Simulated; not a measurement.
# Na2Te: the cell at several levels of theory

The task here is to estimate one member of a computed series from the others.

Code: an electronic-structure code. PAW datasets, plane waves, zero pressure. (Simulation; spin polarisation is off.)

### Starting point

Space group Fm-3m (No. 225), cubic; conventional cell a = 7.266 Å, 31.97 Å³ an atom. Near Na stand 4 Te at 3.15 Å; near Te stand 8 Na at 3.15 Å.

Coordinates:

```
Na Te
1.0
     0.00000    3.63298    3.63298
     3.63298    0.00000    3.63298
     3.63298    3.63298    0.00000
Na Te
2 1
Direct
  0.25000 0.25000 0.25000
  0.75000 0.75000 0.75000
  0.00000 0.00000 0.00000
```

Set-up of the first run:

Contents of input.yaml:

```yaml
crystal:
  lattice:
    - [0.0, 3.6329792334, 3.6329792334]
    - [3.6329792334, 0.0, 3.6329792334]
    - [3.6329792334, 3.6329792334, 0.0]
  atoms:
    - { symbol: Na, position: [0.25, 0.25, 0.25] }
    - { symbol: Na, position: [0.75, 0.75, 0.75] }
    - { symbol: Te, position: [0.0, 0.0, 0.0] }
kpoints:
  mp_grid: { grid: [6, 6, 6] }
hamiltonian:
  xc: pbe
scf:
  occupations: { method: fermi_dirac, width: 0.02 }
relax:
  f_tol: 0.005
  cell: {}
output:
  write_density: true
  write_potential: true
  elf: true
  volumetric_format: npy
```

Launch:

```bash
> dft run input.yaml --threads 2 --pin off --max-ram 29491MiB --backend cpu --events-out ev --progress --plain --runs-dir out
```

Steps of the session up to this table: Relaxation with PBE; Relaxation with r2SCAN; Relaxing with PBEsol; Relaxing with LDA; Relaxing with HSE06.

One table of the session follows, with a row left open; its other results are not shown here.

| level | a (Å) | volume (Å³/atom) |
| --- | --- | --- |
| PBE | 7.331 | 32.828 |
| r2SCAN | 7.278 | 32.128 |
| PBEsol | 7.245 | 31.686 |
| LDA | 7.112 | 29.975 |
| HSE06 | ? | ? |

Q: Estimate the row for HSE06 from the others.

The run gave: a (Å): 7.285; volume (Å³/atom): 32.216. In the column «a (Å)» it lies between r2SCAN (7.278) and PBE (7.331).

The volume runs from LDA (least) to PBE (most), a spread of 9.5 %, or 3.1 % in length if all axes shared it alike. The meshes differ: PBE 6×6×6, r2SCAN 6×6×6, PBEsol 6×6×6, LDA 6×6×6, HSE06 4×4×4.

Wall time of the runs with 3 atoms in the input: PBEsol relaxation, 3 s on 2 threads; LDA relaxation, 3.2 s on 2 threads; PBE relaxation, 3.8 s on 2 threads; r2SCAN relaxation, 9.1 s on 2 threads; HSE06 relaxation, 68 s on one NVIDIA H100 GPU, with 2 threads. They ran on 2 threads of AMD EPYC 7R13 (Zen 3), plus one NVIDIA H100 GPU for one of the runs. The times give a sense of scale, and aren't a controlled comparison. The hosts were shared with other jobs. The program was a development build.
